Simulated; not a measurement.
The system is CaF2 (Fluorite).

```xyz
3
Lattice="0.0000 2.7310 2.7310 2.7310 0.0000 2.7310 2.7310 2.7310 0.0000" Properties=species:S:1:pos:R:3 pbc="T T T"
Ca    0.0000    0.0000    0.0000
F     4.0965    4.0965    4.0965
F     1.3655    1.3655    1.3655
```

```yaml
Program: an electronic-structure code
Task: relaxation of cell and atoms
Functional: revPBE
Potentials_or_basis: built-in PAW
Cutoff: "420 eV (not typed: the program's choice for these potentials)"
k_mesh: 8 × 8 × 8
Occupations: fermi-dirac, width 0.05 eV
Spin: no spin polarisation
```

At the start: volume 13.58 Å³/atom.

**Question.** How do energy, volume and symmetry change on relaxing?

**Answer.** It ends after 7 steps and the volume is 14.53 Å³/atom (+7.0 %); space group Fm-3m (No. 225, to 0.05 Å).

Step by step:
```csv
step,energy change (eV),largest force (eV/Å),volume (Å³)
1,0.0000,0.0000,40.74
2,-0.0332,0.0000,42.95
3,-0.0329,0.0000,43.23
4,-0.0447,0.0000,43.23
5,-0.0444,0.0000,43.54
6,-0.0443,0.0000,43.58
7,-0.0452,0.0000,43.58
```

Final structure:
```xyz
3
Lattice="0.0000 2.7931 2.7931 2.7931 0.0000 2.7931 2.7931 2.7931 0.0000" Properties=species:S:1:pos:R:3 pbc="T T T"
Ca    0.0000    0.0000    0.0000
F     4.1897    4.1897    4.1897
F     1.3966    1.3966    1.3966
```

Caveat: the plane-wave basis is chosen anew once the cell has moved, so the energies of steps on either side of that aren't comparable; the pressure holds a Pulay correction of +0.5 GPa for the finite cutoff; the PAW data sets come from PBE, with cores solved anew for the run's functional, which leaves a small shift of forces and pressure.

Cost: the revPBE cell relaxation behind this (3 atoms in its input) took 3.4 s (wall time) on 2 threads of Arm Neoverse V2, with a peak memory of 0.29 GiB. Launch command: `dft run input.yaml --threads 2 --pin off --max-ram 5632MiB --backend cpu --events-out ev --progress --plain --runs-dir out`. The host was shared with other jobs. The program was a development build.
